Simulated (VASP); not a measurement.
Crystal: WO3.

```
W O
1.0
     5.30310    0.00000    0.00000
     0.00000    5.30310    0.00000
     0.00000    0.00000    3.93480
W O
2 6
Cartesian
  2.6515 0.0000 3.6735
  0.0000 2.6515 0.2613
  1.3258 3.9773 0.0000
  3.9773 3.9773 0.0000
  3.9773 1.3258 0.0000
  1.3258 1.3258 0.0000
  2.6515 0.0000 1.9438
  0.0000 2.6515 1.9910
```

```yaml
Program: VASP 6.6.1
Task: relaxation of cell and atoms
Functional: LDA
Potentials_or_basis: VASP PAW LDA potentials, release 64 (W_sv, O)
Cutoff: 600 eV
k_mesh: 5 × 5 × 7
Occupations: fermi-dirac, width 0.05 eV
Spin: no spin polarisation
```

At the start: pressure 0.6 GPa; volume 13.83 Å³/atom.

Task: Where does the relaxation end?

Result: Over 18 steps the energy falls by 8.8 meV/atom and the volume is 13.65 Å³/atom (-1.3 %); space group P4/nmm (No. 129, to 0.05 Å).

The path:
| step | energy change (eV) | largest force (eV/Å) | pressure (GPa) | volume (Å³) |
| --- | --- | --- | --- | --- |
| 1 | 0.0000 | 1.3509 | 0.56 | 110.66 |
| 2 | 0.3028 | 2.1016 | -5.40 | 111.43 |
| 3 | -0.0365 | 0.1671 | -1.39 | 110.83 |
| 4 | -0.0366 | 0.2110 | -1.32 | 110.82 |
| 5 | -0.0620 | 0.1596 | 0.55 | 109.37 |
| 6 | -0.0647 | 0.1267 | 1.44 | 108.75 |
| 7 | -0.0613 | 0.2765 | -1.55 | 109.58 |
| 8 | -0.0695 | 0.0484 | 0.10 | 109.11 |
| 9 | -0.0695 | 0.0534 | 0.07 | 109.12 |
| 10 | -0.0697 | 0.0528 | 0.01 | 109.19 |
| 11 | -0.0698 | 0.0737 | -0.06 | 109.26 |
| 12 | -0.0699 | 0.0515 | -0.08 | 109.27 |
| 13 | -0.0700 | 0.0140 | -0.13 | 109.30 |
| 14 | -0.0701 | 0.0144 | -0.07 | 109.27 |
| 15 | -0.0701 | 0.0242 | 0.15 | 109.19 |
| 16 | -0.0701 | 0.0183 | 0.09 | 109.21 |
| 17 | -0.0702 | 0.0120 | 0.07 | 109.21 |
| 18 | -0.0701 | 0.0024 | 0.03 | 109.22 |

Final structure:
```
CELL_PARAMETERS angstrom
5.31253 0.00000 0.00000
0.00000 5.31253 0.00000
0.00000 0.00000 3.86984
ATOMIC_POSITIONS crystal
W 0.50000 0.00000 0.94305
W 0.00000 0.50000 0.05696
O 0.25000 0.75000 0.00000
O 0.75000 0.75000 0.00000
O 0.75000 0.25000 0.00000
O 0.25000 0.25000 0.00000
O 0.50000 0.00000 0.48470
O 0.00000 0.50000 0.51530
```

Time and hardware: the LDA cell relaxation behind this (8 atoms in its input) took 15 min (wall time) on one MPI rank of Intel Xeon Platinum 8488C (Sapphire Rapids). The command was `mpirun -np 1 vasp_std > vasp.out`. The host was shared with other jobs.
